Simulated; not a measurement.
InGaAs₂: how the energy converges with the cutoff

InGaAs₂, P1, a = 7.408 Å, b = 7.444 Å, c = 7.357 Å, α, β, γ = 33.2°, 33.0°, 33.4°. The program: PBEsol, PAW, cutoff varied, Γ-centred 8×8×8 mesh on 4 atoms, Gaussian smearing 0.10 eV; no spin polarisation. Single points at one geometry with displaced atoms, the cutoff alone changed; ΔE is the energy at zero smearing over the run at 600 eV. The runs up to 350 eV lie under the cutoff recommended for these PAW datasets.

| cutoff (eV) | ΔE (meV/atom) |
| --- | --- |
| 200 | 6422.38 |
| 250 | 889.24 |
| 300 | 80.95 |
| 350 | ? |
| 420 | 1.10 |

Q: Assume ΔE falls exponentially with the cutoff, fit y = ln ΔE against x, the cutoff in eV, to the other rows, and predict the missing value.

A: y = 8.768, 6.790, 4.394, 0.095. Means x = 292.5, y = 5.0117; Σ(Δx)² = 26675, ΣΔxΔy = -1055; the slope is their ratio. y = 16.58 − 0.03953 x, a factor of ten per 58 eV. At 350 eV this gives ΔE = 15.56 meV/atom. The run gave 5.23, a ratio of 2.98. Between neighbouring rows the decay runs from a factor of ten per 42 eV to one per 103 eV, so one exponential is only a rough guide. The fast fall gives way to a slow tail.

Cost: 6 runs of about 6.8 core-minutes in all, on Oxide Virtual Turin-like Processor (Zen 5) (shared hosts).